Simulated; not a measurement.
AlIr, space group Pm-3m, a comparison of functionals at one structure

Computed with the program's Python interface.

Run as a notebook:

In [1]:
```python
from dataclasses import dataclass

import dft
from tabulate import tabulate
```

In [2]:
```python
@dataclass(frozen=True)
class RunConfig:
    kmesh: tuple[int, ...] = (9, 9, 9)
    sigma: float = 0.15
```

In [3]:
```python
cfg = RunConfig()
```

In [4]:
```python
lattice = dft.Lattice.of(
    [2.994555, 0.0, 0.0],
    [0.0, 2.994555, 0.0],
    [0.0, 0.0, 2.994555],
)
sites = [
    ("Al", [0.0, 0.0, 0.0]),
    ("Ir", [0.5, 0.5, 0.5]),
]
cell = dft.Crystal(lattice=lattice)
for symbol, position in sites:
    cell = cell.atom(symbol, position)
```

In [5]:
```python
[site.symbol for site in cell.resolved().sites]
```
Out [5]:
```text
['Al', 'Ir']
```

In [6]:
```python
base = (
    cell.calculation()
    .kpoints(mesh=cfg.kmesh, center="gamma")
    .occupations(dft.OccupationsMethod.FERMI_DIRAC, width=cfg.sigma)
    .basis(16 * dft.Ha)
    .pseudopotentials("paw")
    .forces()
    .stress()
)
```

In [7]:
```python
rows = []
for value in ["rpbe", "pbesol", "r2scan", "lda", "pbe"]:
    rep = base.functional(value).run(threads=1).report
    rows.append((value, rep["free_energy_ev"] / len(rep["lattice"]["sites"]), rep["n_iterations"], sum(rep["stress_gpa"][i][i] for i in range(3)) / 3, max(abs(f) for row in rep["forces_ev_ang"] for f in row), rep["n_kpoints"]))
```
```text
DeckWarning: basis.ecutwfc = 435.382179935808 eV is below the records' recommended 500 eV, and the density's cutoff is lower with it unless basis.ecutrho_ratio is high enough to keep the records' density cutoff: compare with a run at a higher cutoff
```

In [8]:
```python
print(tabulate(rows, headers=["functional", "F/atom (eV)", "iterations", "P (GPa)", "max force (eV/A)", "k-points"], floatfmt=".4f", tablefmt="grid"))
```
```text
+--------------+---------------+--------------+-----------+--------------------+------------+
| functional   |   F/atom (eV) |   iterations |   P (GPa) |   max force (eV/A) |   k-points |
+==============+===============+==============+===========+====================+============+
| rpbe         |    -6245.5155 |            6 |    8.7938 |             0.0000 |         35 |
+--------------+---------------+--------------+-----------+--------------------+------------+
| pbesol       |    -6162.7278 |            6 |   -1.1587 |             0.0000 |         35 |
+--------------+---------------+--------------+-----------+--------------------+------------+
| r2scan       |    -6245.6124 |            6 |   -0.3293 |             0.0000 |         35 |
+--------------+---------------+--------------+-----------+--------------------+------------+
| lda          |    -6089.0920 |            6 |   -6.0756 |             0.0000 |         35 |
+--------------+---------------+--------------+-----------+--------------------+------------+
| pbe          |    -6237.3386 |            6 |    5.1966 |             0.0000 |         35 |
+--------------+---------------+--------------+-----------+--------------------+------------+
```

The cutoff lies under the one recommended for these potentials in some of the runs. The run is spin-unpolarised. Under the recommended cutoff a pressure can be off by several GPa, even in sign. The mesh is modest for a metal, so energies can be off by several to tens of meV an atom and pressures by half a GPa or more; differences at equal mesh fare better. The smearing is wide enough that free energy and stress hold a thermal part of the electrons. Forces vanish by symmetry here and test nothing. Pressure is positive in compression. Spin-orbit coupling, which matters for elements this heavy, is left out. The structure comes from a database of computed cells and needn't be a stable or known phase. Warnings are shown shortened and without file and line. Total energies of different functionals can't be compared; pressures, moments and gaps at this one structure can. Timing: 5.9 s on 1 thread of Arm Neoverse V2 (shared host), peak memory 0.4 GiB.

(Lines on the test bed's own set-up are left out of the output.)
